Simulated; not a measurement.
Ag3SI: all-electron results

```xyz
5
Lattice="4.8900 0.0000 0.0000 0.0000 4.8900 0.0000 0.0000 0.0000 4.8900" Properties=species:S:1:pos:R:3 pbc="T T T"
Ag    2.4450    2.4450    0.0000
Ag    0.0000    2.4450    2.4450
Ag    2.4450    0.0000    2.4450
S     2.4450    2.4450    2.4450
I     0.0000    0.0000    0.0000
```

Atom numbers follow the list: Ag1, Ag2, Ag3, S4, I5.

The cell is COD entry 1510010, as deposited and not checked against the literature; nothing was relaxed.

Spin–orbit coupling is left out, though it moves levels of the heavy atoms by tenths of an eV or more.

Methods: DFT, PBE, all-electron LAPW, scalar-relativistic; DFT, PBE, PAW with the program's default frozen-core files, scalar-relativistic; DFT, PBE, all-electron PAW with datasets made for the crystal, scalar-relativistic.

For LAPW: a Γ-centred 5×5×5 k mesh, Fermi–Dirac smearing of 0.03 eV, basis error target 1 meV/atom, no spin polarisation. PAW takes a cutoff of 420 eV at this cell. The crystal-made all-electron datasets (AE datasets) take a cutoff of 260 eV at this cell. The runs share mesh, smearing and spin set-up. Values come from LAPW unless marked.

Spin–orbit coupling is left out, which moves gradients at and beside heavy atoms by some per cent and at worst by a factor of two.

```json
{"Pressure at this cell": "3.35 GPa", "Band gap": "0.77 eV, indirect from M (0.5, 0.5, 0) to Γ", "Smallest direct gap on the path": "1.01 eV", "Löwdin charges (with 0.29 e of the cell spilling out of the atomic basis, so their sizes and signs hang on that basis)": "Ag1 0.49, S4 -0.70, I5 -0.48 e", "Bader charges (from the PAW run)": "Ag1 +0.38, S4 -0.67, I5 -0.46 e", "Field gradients Vzz (crystal-made datasets)": "Ag1 -11.76 (η = 0.00), S4 0 (under 0.004), I5 0 (under 0.004) in 10²¹ V/m²", "Volume per atom": "157.8 bohr³"}
```

Timing: 3 timed runs behind this (inputs of 5 atoms) took 18 to 26 s of wall time each, on 2 threads (processor not recorded). The program was a development build.
